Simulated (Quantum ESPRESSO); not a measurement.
MnAu: single point with PBEsol

Crystal: MnAu.

```
Au Mn
1.0
     3.20776    0.00000    0.00000
     0.00000    3.20776    0.00000
     0.00000    0.00000    3.20776
Au Mn
1 1
Direct
  0.99936 0.99638 0.97845
  0.50045 0.51444 0.49863
```

The cell comes from a database or a generator and needn't be the stable form of this composition.

The cell isn't the ideal one: atoms moved at random, drawn with an rms of 0.05 Å.

```json
{
 "Program": "Quantum ESPRESSO 7.5",
 "Task": "single point",
 "Functional": "PBEsol",
 "Potentials or basis": "GBRV 1.5 PBEsol",
 "Cutoff": "612 eV",
 "Density cutoff": "4898 eV",
 "k mesh": "8 × 8 × 8",
 "Occupations": "fermi-dirac, width 0.05 eV",
 "Spin": "collinear spin, ferromagnetic start",
 "Starting moments": "[0.0, 4.0] μB"
}
```

| Quantity | Value |
| --- | --- |
| Pressure | -5.8 GPa |
| Largest force | 0.338 eV/Å |
| Band gap on the k mesh | none (metal or under the smearing width) |
| Net moment | 4.09 μB per cell |
| Absolute moment | 4.22 μB per cell |
| Site moments | Au +0.09; Mn +3.88 μB |
| Valence electrons inside the program's atomic spheres | Au 8.90; Mn 13.46 |

Forces on the atoms (eV/Å):
```
Au   0.014  0.225  0.251
Mn  -0.014 -0.225 -0.251
```

Stress tensor (GPa, compression positive):
```
-5.67  0.02  0.02
 0.02 -5.82  0.30
 0.02  0.30 -5.86
```

Levels at points of the mesh, in eV from the Fermi level:
Spin up:
```tsv
k point	band 12	band 13	band 14	band 15	band 16	band 17	band 18	band 19
(0.00, 0.00, 0.00)	-2.37	-1.52	-1.51	-1.48	6.11	6.13	6.14	11.43
(0.00, 0.00, -0.50)	-2.69	-2.68	-2.22	-2.16	-1.27	11.89	11.97	12.08
(0.00, -0.50, -0.50)	-1.91	-1.27	-1.26	-0.98	-0.96	2.43	4.98	12.75
(-0.50, -0.50, -0.50)	-3.01	-1.88	-1.88	3.16	5.29	5.38	5.43	5.44
(-0.50, 0.00, 0.00)	-2.67	-2.66	-2.20	-2.16	-1.28	11.90	11.96	12.02
(0.00, -0.50, 0.00)	-2.69	-2.67	-2.21	-2.16	-1.27	11.89	11.97	12.07
(-0.50, 0.00, 0.50)	-1.91	-1.28	-1.28	-0.98	-0.97	2.44	4.98	12.77
(-0.50, 0.50, 0.00)	-1.91	-1.28	-1.28	-0.98	-0.97	2.44	4.99	12.78
```
Spin down:
```csv
k point,band 8,band 9,band 10,band 11,band 12,band 13,band 14,band 15
"(0.00, 0.00, 0.00)",-3.99,-3.97,-3.97,0.83,0.86,1.89,1.89,1.91
"(0.00, 0.00, -0.50)",-4.52,-3.99,-3.72,-2.12,0.03,0.63,0.63,1.49
"(0.00, -0.50, -0.50)",-4.78,-3.01,-1.48,-0.57,-0.57,1.20,1.93,1.94
"(-0.50, -0.50, -0.50)",-2.96,-2.96,-1.23,-1.22,-1.22,2.22,2.22,3.14
"(-0.50, 0.00, 0.00)",-4.53,-3.99,-3.72,-2.12,0.03,0.64,0.64,1.49
"(0.00, -0.50, 0.00)",-4.52,-3.99,-3.72,-2.12,0.03,0.63,0.63,1.49
"(-0.50, 0.00, 0.50)",-4.77,-3.01,-1.49,-0.57,-0.57,1.18,1.92,1.93
"(-0.50, 0.50, 0.00)",-4.77,-3.01,-1.49,-0.57,-0.57,1.18,1.92,1.92
```

Run time: 110 s on 2 MPI ranks on Arm Neoverse V1, with other jobs on the host, peak memory 0.48 GiB a rank.

Spin-orbit coupling is left out, which matters for the levels of Au.
